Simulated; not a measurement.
# KNbO3 (Pm-3m): a series of runs, part 3 of 4

Earlier steps stand in the parts before.

### Step 4. Born charges and dielectric tensor, r2SCAN+U

input.yaml reads:

```yaml
crystal:
  lattice:
    - [4.02918278, 0.0, 0.0]
    - [0.0, 4.02918278, 0.0]
    - [0.0, 0.0, 4.02918278]
  atoms:
    - { symbol: Nb, position: [0.5, 0.5, 0.5] }
    - { symbol: K, position: [0.0, 0.0, 0.0] }
    - { symbol: O, position: [0.5, 0.5, 0.0] }
    - { symbol: O, position: [0.5, 0.0, 0.5] }
    - { symbol: O, position: [0.0, 0.5, 0.5] }
hamiltonian:
  xc: r2scan
  pseudopotentials: { kind: nc, source: spms }
  hubbard: { sites: [{ species: Nb, l: d, u_eff: 4.5 }], double_counting: amf }
kpoints:
  mp_grid: { grid: [7, 7, 7] }
scf:
  occupations: { method: fixed }
output:
  eigenvalues: true
dielectric:
  method: response
```

Potentials or basis: SPMS NC.

The run is started by

```sh
dft run input.yaml --threads 2 --pin off --max-ram 5120MiB --backend cpu --events-out ev --progress --plain --runs-dir out
```

Standard output:

```text
Warning: hamiltonian.xc reads the kinetic-energy density τ on the library's norm-conserving files, and those of Nb, K, O were made for PBE. This build holds files of Nb, K, O that were made for r²SCAN, which a deck under this functional can read where it names no table (hamiltonian.pseudopotentials.accuracy or source), types no xc_functional and has no exact exchange, max_exx_coeff or level of output.embedding that keeps them out. To compare such runs, type hamiltonian.pseudopotentials: {kind: paw, frozen_core: stored} on both or, where PAW refuses one, {kind: nc, accuracy: standard}
Warning: RAYON_NUM_THREADS=2 ignored (pool sized by the plan → 2); use --threads N
Engine: dft, aarch64-unknown-linux-gnu
Pseudopotentials: kind: nc
Pseudopotential: Nb, nc, valence charge 13, recommended cutoff 761.918814887664 eV (normal), Nb.nc.paw
Pseudopotential: K, nc, valence charge 9, recommended cutoff 353.74802119784397 eV (normal), K.nc.paw
Pseudopotential: O, nc, valence charge 6, recommended cutoff 1034.032677347544 eV (normal), O.nc.paw
Functional definition: r2SCAN
  parameter k0 = 0.174
  parameter k1 = 0.065
  parameter a1 = 4.9479
  exchange = r2scan_x(k0 = k0, k1 = k1, a1 = a1)
  correlation = r2scan_c
Crystal: 5 atoms, lattice volume = 65.411 Å³
Basis set: ecut = 1034.032677347544 eV, 4945 PW (Γ), exchange–correlation on 180×180×180 points (64 copies of the dense FFT grid, shifted against one another)
Bands: 25, of which v1, the nominal top of the filled ones, is band 20 counted from 1 (19 counted from 0)
Symmetry: 48 space group operations
k-points: 40 of 343 (irreducible under 8 space group operations, time reversal used)
Non-local potential: Nb, projectors of the file, l = 0: 2, l = 1: 2, l = 2: 2
Non-local potential: K, projectors of the file, l = 0: 2, l = 1: 2, l = 2: 2
Non-local potential: O, projectors of the file, l = 0: 2, l = 1: 2, l = 2: 1
Initial density: superposition of atomic densities (chi_scale 0.1, normalization cell, long waves kept (reshape's long-wave potential 0.00 eV rms))
Initial wavefunctions: pseudopotential atomic-orbital guess
Functional: x = r2scan, c = r2scan; τ floored in thin density (d = 2e-4 eV/Å³)
SCF iter   1: F=—  HF=-3913.892210 eV  |F-HF|=—  |Δ(HF+E_count)|=         —  Δρ=8.46e-2  dr2=6.15e0  dr2_τ=3.75e0  ethr=3.10e-3  ⟨swp⟩=5.7  Hψ=4353  notcnv=0  defer=92
preconditioner: auto → Resta (q_TF=auto, 2.514 Å⁻¹)  ε∞=4.0  [insulator: Δε(μ)=3.630 eV  Ē_g=14.460 eV  n_scr=18 (ndim 8)  ℏωp=25.1 eV  f_vac=0.000  ε∞_Penn≈4.0]
SCF iter   2: F=—  HF=-3912.376378 eV  |F-HF|=—  |Δ(HF+E_count)|=    1.52e0  Δρ=4.39e-2  dr2=9.14e-1  dr2_τ=1.69e0  ethr=3.10e-3  ⟨swp⟩=3.2  Hψ=2240  notcnv=0  defer=94
SCF iter   3: F=—  HF=-3912.210126 eV  |F-HF|=—  |Δ(HF+E_count)|=   1.66e-1  Δρ=1.74e-2  dr2=2.59e-1  dr2_τ=3.23e-1  ethr=2.29e-3  ⟨swp⟩=2.0  Hψ=1622  notcnv=0  defer=99
SCF iter   4: F=—  HF=-3912.152075 eV  |F-HF|=—  |Δ(HF+E_count)|=   5.81e-2  Δρ=5.47e-3  dr2=1.51e-2  dr2_τ=6.20e-3  ethr=6.46e-4  ⟨swp⟩=3.0  Hψ=1806  notcnv=0  defer=109
SCF iter   5: F=—  HF=-3912.152929 eV  |F-HF|=—  |Δ(HF+E_count)|=   8.54e-4  Δρ=2.46e-3  dr2=4.43e-3  dr2_τ=2.78e-3  ethr=3.79e-5  ⟨swp⟩=2.2  Hψ=2030  notcnv=0  defer=110
SCF iter   6: F=—  HF=-3912.152139 eV  |F-HF|=—  |Δ(HF+E_count)|=   7.90e-4  Δρ=5.20e-4  dr2=1.27e-4  dr2_τ=7.27e-5  ethr=1.11e-5  ⟨swp⟩=2.2  Hψ=1432  notcnv=0  defer=110
SCF iter   7: F=—  HF=-3912.152151 eV  |F-HF|=—  |Δ(HF+E_count)|=   1.24e-5  Δρ=8.68e-5  dr2=7.36e-6  dr2_τ=4.15e-6  ethr=3.18e-7  ⟨swp⟩=2.5  Hψ=1575  notcnv=0  defer=81
SCF iter   8: F=—  HF=-3912.152151 eV  |F-HF|=—  |Δ(HF+E_count)|=   3.77e-7  Δρ=2.24e-5  dr2=3.97e-7  dr2_τ=4.87e-8  ethr=1.84e-8  ⟨swp⟩=2.1  Hψ=1361  notcnv=0  defer=49
SCF iter   9: F=—  HF=-3912.152088 eV  |F-HF|=—  |Δ(HF+E_count)|=   6.30e-5  Δρ=5.82e-6  dr2=1.74e-8  dr2_τ=7.58e-9  ethr=9.91e-10  ⟨swp⟩=2.6  Hψ=1730  notcnv=0  defer=44
SCF iter  10: F=-3912.152088 eV  HF=-3912.152088 eV  |F-HF|=1.09e-11  |Δ(HF+E_count)|=   2.12e-9  Δρ=4.13e-7  dr2=4.43e-11  dr2_τ=2.31e-11  ethr=1.00e-12  ⟨swp⟩=11.2  Hψ=6188  notcnv=0
SCF 1 converged in 10 iterations: F = -3912.152088 eV  dr2 = 4.43e-11
NSCF: frozen V_eff on 5 k-points
DFPT response loops at Γ: preconditioner auto → none (the input reference at scf.mixing.eps_inf says where Resta's filter doesn't serve); β = 0.50; Broyden in place of MSR1
── the response to a field inside a basis, on 8×8×8 k-points: an SCF that follows is theirs, and a resumed run solves both again ──
Bands: 21, of which v1, the nominal top of the filled ones, is band 20 counted from 1 (19 counted from 0)
k-points: 20 of 512
Initial density: handed on by an earlier stage of this run
Initial wavefunctions: pseudopotential atomic-orbital guess (no wavefunctions were taken with the density)
Eigensolver: Dense (20 Hₖ)
SCF iter   1: F=—  HF=-3912.120610 eV  |F-HF|=—  |Δ(HF+E_count)|=         —  Δρ=2.15e-4  dr2=5.33e-6  dr2_τ=2.47e-5  ethr=1.00e-1
preconditioner: auto → Resta (q_TF=auto, 2.514 Å⁻¹)  ε∞=6.4  [insulator: Δε(μ)=2.138 eV  Ē_g=10.788 eV  n_scr=18 (ndim 8)  ℏωp=25.1 eV  f_vac=0.017  ε∞_Penn≈6.4]
SCF iter   2: F=—  HF=-3912.120617 eV  |F-HF|=—  |Δ(HF+E_count)|=   6.26e-6  Δρ=1.17e-4  dr2=1.14e-6  dr2_τ=8.93e-6  ethr=1.33e-8
SCF iter   3: F=—  HF=-3912.120614 eV  |F-HF|=—  |Δ(HF+E_count)|=   2.28e-6  Δρ=3.95e-5  dr2=3.38e-7  dr2_τ=6.27e-7  ethr=2.84e-9
SCF iter   4: F=-3912.120612 eV  HF=-3912.120612 eV  |F-HF|=6.39e-9  |Δ(HF+E_count)|=   2.28e-6  Δρ=4.66e-6  dr2=7.45e-9  dr2_τ=1.14e-8  ethr=8.46e-10
SCF 1 converged in 4 iterations: F = -3912.120612 eV  dr2 = 7.45e-9
DFPT response loops at Γ: mixed as the last ones told, above
SCF converged after 10 iterations
Free energy (F): -3912.152088 eV
Harris-Foulkes:  -3912.152088 eV  (|F-HF|=1.09e-11)
Internal energy: -3912.152088 eV  (E = F + TS)
E sigma→0 (E₀):  -3912.152088 eV
Fermi energy:    7.824382 eV
--- Per-component energies (eV) ---
  E_band       = -268.814217
  E_kinetic    = 1635.203425
  E_local      = -2571.105528  (includes V_loc(G=0)·N_el)
  E_nonlocal   = -61.786513
  E_hartree    = 793.119913
  E_xc         = -914.842825
  E_vxc        = -915.951731  (∫ρ·V_xc dr)
  E_hubbard    = -0.030352  (on-site DFT+U / exact-exchange correction)
  E_vhub       = -0.060704  (the Hubbard potential's part of the band-sum identity)
  E_vtau       = 58.647225  (kinetic-family band-sum trace: ∫τ·v_τ [+ j·A + Jᵃ·Aᵃ] dr)
  E_ewald      = -2792.710208
  E_smearing   = -0.000000  (= −TS)
  E_closure    = -0.000000  (closes the sum)
  Σ components = -3912.152088   (vs F -3912.152088, Δ=0.00e0)
DFT+U double counting: amf (around mean field; hamiltonian.hubbard.double_counting)
--- Band table (eV; the first three rows and the last of 40) ---
  k-point 0: bands = ["-49.0863", "-24.3372", "-24.3372", "-24.3372", "-20.8657", "-10.6752", "-10.3206", "-10.3206", "-3.3540", "-3.3540", "-3.3540", "5.5394", "5.5394", "5.5394", "6.8159", "6.8159", "6.8159", "7.1857", "7.1857", "7.1857", "9.7736", "9.7736", "9.7736", "12.9828", "12.9828"]
  k-point 1: bands = ["-49.0859", "-24.3653", "-24.3364", "-24.3364", "-20.8613", "-10.6355", "-10.3168", "-10.1953", "-3.3474", "-3.3474", "-3.3355", "5.0286", "5.5167", "5.5167", "6.5282", "6.5282", "6.6560", "6.7316", "7.0989", "7.0989", "9.7923", "10.3276", "10.3276", "12.9853", "13.8195"]
  k-point 2: bands = ["-49.0852", "-24.4272", "-24.3347", "-24.3347", "-20.8515", "-10.6280", "-10.3084", "-9.8046", "-3.3324", "-3.3324", "-3.2934", "3.7269", "5.4603", "5.4603", "6.0034", "6.0034", "6.0931", "6.5512", "7.0287", "7.0287", "9.8349", "11.3736", "11.3736", "12.9901", "15.0492"]
  k-point 39: bands = ["-49.0796", "-24.4645", "-24.4644", "-24.4644", "-20.8227", "-9.4421", "-9.4133", "-9.4133", "-3.5475", "-3.5475", "-3.5153", "2.4592", "2.4592", "3.4131", "4.0313", "4.1038", "4.1038", "7.7760", "7.7760", "7.8244", "13.2254", "13.2553", "13.2553", "17.6375", "17.6375"]
Occupation matrices written to <dir>
--- Dielectric response (ions clamped): 3 representative field directions + reference, inside a basis on a mesh of 512 k-points (Σ response iterations 15) ---
  ε∞ (high-frequency dielectric tensor):
        5.904485     0.000000     0.000000
        0.000000     5.904485     0.000000
        0.000000     0.000000     5.904485
  Born effective charges Z* (e; rows j = field, columns β = displacement):
    site 0:
         9.45634   -0.00000    0.00000
         0.00000    9.45634   -0.00000
         0.00000    0.00000    9.45634
    site 1:
         1.11816    0.00000    0.00000
        -0.00000    1.11816   -0.00000
        -0.00000    0.00000    1.11816
    site 2:
        -1.67413    0.00000   -0.00000
        -0.00000   -1.67413    0.00000
        -0.00000    0.00000   -7.22623
    site 3:
        -1.67413    0.00000    0.00000
         0.00000   -7.22623   -0.00000
        -0.00000    0.00000   -1.67413
    site 4:
        -7.22623   -0.00000   -0.00000
        -0.00000   -1.67413   -0.00000
         0.00000    0.00000   -1.67413
  Z* charge neutrality: 6.657e-3 e pre-enforcement
  solved inside a basis spanned on kpoints, on 8×8×8 k-points, its susceptibility summed on 12×12×12: ε∞ is read to err by 2.5e-2, Z* by 5.2e-2 e (field_mesh: kpoints solves on kpoints); Z* is corrected for what the basis lacks
```

occupation_matrices:

```text
# The occupation matrices of the corrected shells as a run of the program 0.0.0 ended. An entry of
# hamiltonian.hubbard.sites starts from them by `starting_ns: <path of this file>`, where that key's refused
# combinations let it.
# Free energy -3912.152088 eV.
format: dft-occupation-matrices/1
state: converged
spin: unpolarized
projectors: ortho-atomic
projection_frame: null
lattice: # Å
  - [4.02918278, 0.0, 0.0]
  - [0.0, 4.02918278, 0.0]
  - [0.0, 0.0, 4.02918278]
atoms: # fractions of the lattice vectors
  - {symbol: Nb, position: [0.5, 0.5, 0.5]}
  - {symbol: K, position: [0.0, 0.0, 0.0]}
  - {symbol: O, position: [0.5, 0.5, 0.0]}
  - {symbol: O, position: [0.5, 0.0, 0.5]}
  - {symbol: O, position: [0.0, 0.5, 0.5]}
sites: # a site counts the atoms from 0
  - {site: 0, l: d, shell: 4, starting_ns: [{spin: up, occupation_matrix: site0_d}]} # 3.076 electrons, filled orbitals 0
occupation_matrices: # on the real harmonics m = 0, +1, -1, ... of the Cartesian axes; of spinors up first
  site0_d:
    matrix:
      - [0.35254331983532206, 0.0, 0.0, -3.957337929572091e-18, -5.421010862427522e-20]
      - [0.0, 0.27757207899542474, -2.0328790734103208e-20, 0.0, 0.0]
      - [0.0, 2.0328790734103208e-20, 0.2775720789954247, 0.0, 0.0]
      - [-5.9631119486702744e-18, 0.0, 0.0, 0.3525433198353216, -4.404571325722362e-20]
      - [-5.421010862427522e-20, 0.0, 0.0, -3.3881317890172014e-21, 0.2775720789954247]
```

Wall time 2.7 min (2 threads of Arm Neoverse V1, shared host); peak memory 2.2 GiB.

What came out:

| Property | Result |
| --- | --- |
| Free energy | -3912.1521 eV |
| Band gap on the k mesh | 1.95 eV, indirect (least direct gap 2.59 eV) |
| Electronic dielectric tensor (diagonal) | 5.90 |
| Born charges (mean of the diagonal) | Nb +9.46; K +1.12; O -3.52 e |

Electronic dielectric tensor:
```
5.90 0.00 0.00
0.00 5.90 0.00
0.00 0.00 5.90
```

Born effective charge tensors (e):
atom 1, Nb
```
9.46 0.00 0.00
0.00 9.46 0.00
0.00 0.00 9.46
```
atom 2, K
```
1.12 0.00 0.00
0.00 1.12 0.00
0.00 0.00 1.12
```
atom 3, O
```
-1.67  0.00  0.00
 0.00 -1.67  0.00
 0.00  0.00 -7.23
```
atom 4, O
```
-1.67  0.00  0.00
 0.00 -7.23  0.00
 0.00  0.00 -1.67
```
atom 5, O
```
-7.23  0.00  0.00
 0.00 -1.67  0.00
 0.00  0.00 -1.67
```

Eigenvalues of the final occupation matrices:
```
  site  spin  trace               eigenvalues
site 1     1   1.54  0.28 0.28 0.28 0.35 0.35
```

Caveat: the meta-GGA runs on potentials made for a GGA; odd divisions of the mesh miss points on the zone boundary, where band edges often lie, so the gap on the mesh can be too wide; the potentials were made for another functional, which shifts forces and pressure.

(Continued in part 4 of 4.)
